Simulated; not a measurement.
**RbBH₄: do energies and stresses tell the same story?**

Method: DFT PBEsol, scalar-relativistic, plane waves, PAW.

Plane waves to 420 eV, a k mesh through Γ of 6×6×6 on the computed 6-atom cell and Gaussian smearing (0.02 eV); no spin polarisation.

Relaxed cell: C222, a = 6.088 Å, b = 6.103 Å, c = 4.153 Å, α = 90.00°, β = 90.00°, γ = 90.00°, 6 atoms in the primitive cell.

Energies at zero smearing and pressures from the stress tensor, at volumes with shape and atoms relaxed:
| V (Å³/atom) | E − E(first) (meV/atom) | P (GPa) |
| --- | --- | --- |
| 12.087 | 0.00 | 1.050 |
| 12.473 | -1.80 | 0.479 |
| 12.858 | -2.34 | -0.012 |
| 13.244 | -1.83 | -0.403 |
| 13.630 | -0.43 | -0.740 |

Problem. Check P = −dE/dV between neighbouring volumes, and get the bulk modulus from the pressures alone.

Solution. With 1 eV/Å³ = 160.2 GPa:
```
middle V (Å³/atom)  −ΔE/ΔV (GPa) mean P (GPa)
            12.280         0.748         0.765
            12.666         0.224         0.234
            13.051        -0.210        -0.208
            13.437        -0.583        -0.572
```

The two differ by 0.017 GPa at most. The mean of two end pressures misses the average over a step by about ΔV² P″/12, up to 0.008 GPa here; with that taken off 0.013 GPa remains. Around V = 12.858 Å³/atom, the two neighbours give B = −V ΔP/ΔV = 12.858 × 0.882 / 0.772 = 14.7 GPa, against B0 = 14.6 GPa from the Birch–Murnaghan fit of the energies.

Cost: 6 runs of about 1.9 core-minutes in all, on Intel Xeon 6975P-C (Granite Rapids) (shared hosts).